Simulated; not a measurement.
**Ti3Sn under changes of volume**

One of the cells (18.054 Å³/atom); the others are scaled copies at fixed shape and fractional positions:

```
CELL_PARAMETERS angstrom
0.00000 3.30520 3.30520
3.30520 0.00000 3.30520
3.30520 3.30520 0.00000
ATOMIC_POSITIONS crystal
Sn 0.50000 0.50000 0.50000
Ti 0.00000 0.00000 0.00000
Ti 0.25000 0.25000 0.25000
Ti 0.75000 0.75000 0.75000
```

Measurements of this composition are mostly on another form, of space group No. 194.

| Property | Result |
| --- | --- |
| Program | unnamed code |
| Functional | r2SCAN |
| Potentials or basis | built-in PAW |
| Cutoff | 500 eV (not typed: the program's choice for these potentials) |
| k mesh | 7 × 7 × 7 |
| Occupations | fermi-dirac, width 0.05 eV |
| Spin | no spin polarisation |

```csv
volume (Å³/atom),energy over the lowest point (meV/atom),pressure (GPa)
16.970,?,?
17.331,3.39,2.9
17.693,0.00,0.2
18.054,2.35,-2.2
18.415,9.85,-4.4
18.776,22.00,-6.3
19.137,38.36,-8.1
```

What does the run at 16.970 Å³/atom give?

Energy over the lowest point 13.10 meV/atom; pressure 5.8 GPa.

Worked out: A Birch-Murnaghan fit of order 3 (a polynomial in V^(-2/3)) to the other rows has its minimum at 17.72 Å³/atom with B0 = V·E''(V) = 123 GPa and B' = 4.1. It gives 13.11 meV/atom at 16.970 Å³/atom, against the run's 13.10, and -dE/dV = 5.8 GPa, against 5.8.

Energies are extrapolated to zero smearing.

Caveats: the PAW data sets come from PBE, with cores solved anew for the run's functional, which leaves a small shift of forces and pressure.

Timing: 7 timed runs behind this (r2SCAN single point; inputs of 4 atoms) took 2.8 to 4.6 s of wall time each (median 3.8 s), on 2 threads of Intel Xeon Platinum 8488C (Sapphire Rapids). Launch command: `dft run input.yaml --threads 2 --pin off --max-ram 5632MiB --backend cpu --events-out ev --progress --plain --runs-dir out`. The hosts were shared, and the program was a development build.
